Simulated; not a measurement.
# Li$_{2}$ZrN$_{2}$: stationary points along a deformation path

These are results of DFT PBEsol, scalar-relativistic, plane waves, PAW, not measurements. The runs took a 420 eV cutoff, a Γ-centred 12×12×6 mesh and Gaussian smearing (0.05 eV). No spin polarisation. Energies are free energies at this smearing, counted from the undisturbed cell; pressure is positive in compression.

The starting cell (as given, not relaxed at this level; it stands at -2.8 GPa, and it needn't be the usual structure):

```yaml
crystal:
  lattice:
    - [3.27831, 0.00000, 0.00000]
    - [-1.63915, 2.83910, 0.00000]
    - [0.00000, 0.00000, 5.43381]
  atoms:
    - { symbol: Li, position: [0.66667, 0.33333, 0.38357] }
    - { symbol: Li, position: [0.33333, 0.66667, 0.61643] }
    - { symbol: Zr, position: [0.00000, 0.00000, 0.00000] }
    - { symbol: N, position: [0.66667, 0.33333, 0.77690] }
    - { symbol: N, position: [0.33333, 0.66667, 0.22310] }
```

At fixed volume and fractional coordinates, lengths along (0.000, 0.000, 1.000) are scaled against those across it; ρ is that ratio over its starting value. V = 10.115 Å³/atom. Δσ is the stress along the axis less the mean stress across it (compression positive).

| ρ | ΔE (meV/atom) | Δσ (GPa) | space group |
| --- | --- | --- | --- |
| 0.800 | 213.5 | 42.05 | P-3m1 |
| 0.850 | 118.5 | 32.25 | P-3m1 |
| 0.920 | 34.2 | 18.10 | P-3m1 |
| 0.960 | 9.2 | 9.67 | P-3m1 |
| 1.000 | 0.0 | 0.97 | P-3m1 |
| 1.050 | 9.3 | -10.23 | P-3m1 |
| 1.100 | 40.5 | -21.71 | P-3m1 |
| 1.200 | 162.0 | -45.02 | P-3m1 |
| 1.300 | 351.4 | -66.82 | P-3m1 |

Problem. How does the stress give the slope of the energy, and where is the energy stationary?

Solution. Along the path d ln(length) is 2/3 d ln ρ on the axis and −1/3 d ln ρ across it, so dE/d ln ρ = −(2/3) V Δσ: the energy falls with ρ where Δσ is positive. Δσ vanishes or changes sign between ρ = 1.000 and 1.050, a minimum (near 1.00 by linear interpolation). Pairs of stationary points between two samples would go unseen, and could change a minimum read from distant neighbours into a maximum.

Problem. Integrate that slope from ρ = 1 to 0.850 by the trapezoid rule.

Solution. With V/N in Å³ and 1 eV/Å³ = 160.2 GPa the slopes at ρ = 1.000, 0.960, 0.920, 0.850 are -41, -407, -762, -1357 meV/atom per unit of ln ρ. The steps add 9.1 + 24.9 + 83.8 = 117.9 meV/atom, against 118.5 from the energies; the trapezoid rule misses the curvature of the slope within each step.

Forces appear on the atoms along this scan, and letting them relax would lower the energy and soften the response. The gap closes along the scan, which can put kinks into the curve.

Cost: 9 of the runs behind this (PBEsol single point; inputs of 5 atoms) needed 2.4 to 3 s of wall time each (median 2.5 s), on one thread (processor not recorded). Launch command: `dft run input.yaml --threads 1 --pin off --max-ram 1228MiB --backend cpu --events-out ev --progress --plain --runs-dir out`. The program was a development build.
